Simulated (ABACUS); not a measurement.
Set up this calculation in ABACUS 3.10.1, as the native input.

| Quantity | Value |
| --- | --- |
| Task | single point |
| Functional | PBEsol |
| Potentials or basis | PseudoDojo NC SR 0.4.1 PBEsol standard |
| Cutoff | 1116 eV |
| Density cutoff | 4463 eV |
| Basis | plane waves |
| k mesh | 10 × 10 × 10 |
| Occupations | fermi-dirac, width 0.05 eV |
| Spin | no spin polarisation |
| Radial cutoff of the potentials (pseudo_rcut) | 7 bohr |
| SCF threshold on the density | 1e-08 |
| Max SCF steps | 100 |
| Eigensolver | dav |
| Mixing | broyden |
| Mixing share | 0.7 |
| Symmetry key | 1 |
| Bands | 13 |

The system is CaC2.

```
Ca C
1.0
    -1.93430    1.93430    3.20211
     1.93430   -1.93430    3.20211
     1.93430    1.93430   -3.20211
Ca C
1 2
Direct
  0.00000 0.00000 0.00000
  0.40211 0.40211 0.00000
  0.59789 0.59789 0.00000
```

The cell comes from a database or a generator and needn't be the stable form of this composition.

These files were run (other wordings do the same):

INPUT

```
INPUT_PARAMETERS
suffix              CaC2
calculation         scf
basis_type          pw
pseudo_dir          ./
symmetry            1
dft_functional      pbesol
ecutwfc             82
pseudo_rcut         7
nspin               1
nbands              13
ks_solver           dav
smearing_method     fd
smearing_sigma      0.00367493
scf_thr             1e-08
scf_nmax            100
mixing_type         broyden
mixing_beta         0.7
cal_force           1
cal_stress          1
out_chg             1
out_pot             2
out_elf             1
```

STRU

```
ATOMIC_SPECIES
Ca 40.0780 Ca.upf
C 12.0110 C.upf

LATTICE_CONSTANT
1.8897261246

LATTICE_VECTORS
-1.9342985994 1.9342985994 3.2021112425
1.9342985994 -1.9342985994 3.2021112425
1.9342985994 1.9342985994 -3.2021112425

ATOMIC_POSITIONS
Direct

Ca
0.0
1
0.0000000000 0.0000000000 0.0000000000 1 1 1

C
0.0
2
0.4021072800 0.4021072800 0.0000000000 1 1 1
0.5978927200 0.5978927200 0.0000000000 1 1 1
```

KPT

```
K_POINTS
0
Gamma
10 10 10 0 0 0
```

Potentials or basis: PseudoDojo NC SR 0.4.1 PBEsol standard, plane waves.

The run is started by

```sh
$ OMP_NUM_THREADS=1 mpirun -np 4 abacus > log
```

Results of the run:

```
Pressure               : -1.2 GPa
Largest force          : 0.757 eV/Å
Band gap on the k mesh : 1.21 eV, indirect (least direct gap 2.26 eV)
```

It took 29 s on 4 MPI ranks on Intel(R) Xeon(R) Platinum 8375C CPU @ 2.90GHz (Ice Lake) (shared host), peak memory 0.32 GiB a rank.
